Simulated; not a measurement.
# ZrOs: strain energy, fitted

ZrOs, Pm-3m, a = 3.273 Å. The structure is a COD entry; whether it is the stable form wasn't checked. The program: r2SCAN, PAW, 500 eV, Γ-centred 16×16×16 mesh on 2 atoms, Gaussian smearing 0.10 eV; no spin polarisation. Series: biaxial strain in the a-b plane, c and atoms relaxed; x is the strain in per cent. y is the free energy over the unstrained cell, V0 = 17.530 Å³/atom.

```
x (%) y (meV/atom)
 -3.0         45.01
 -2.0         19.77
 -1.0             ?
  0.0          0.00
  1.0          4.63
  2.0         18.62
  3.0         41.54
```

Q: Fit y = c2 x² + c3 x³ to the other rows, turn c2 into a modulus, and predict the missing energy.

A: Least squares on the rows shown. y = 4.8062 x² − 0.064944 x³. In eV per unit strain² c2 is 48.06; M is the biaxial modulus (E = M V0 ε²): 48.06 × 160.2 / (17.530) = 439 GPa. At x = -1.0 the fit asked for gives 4.87 meV/atom. The run gave 4.90 meV/atom, so the fit is 0.03 meV/atom too low, within the rms miss on the fitted rows (0.07 meV/atom).

Spin–orbit coupling is left out, which can shift energies with elements as heavy as these.

Wall times with 2 atoms in the input, where recorded: r2SCAN single point, 11 s on one thread of Arm Neoverse V1; r2SCAN cell relaxation (6 runs), 2 to 2.3 min each on one thread of Arm Neoverse V2. The times give a sense of scale, and aren't a controlled comparison. The hosts were shared, so the times are rough. The program was a development build.
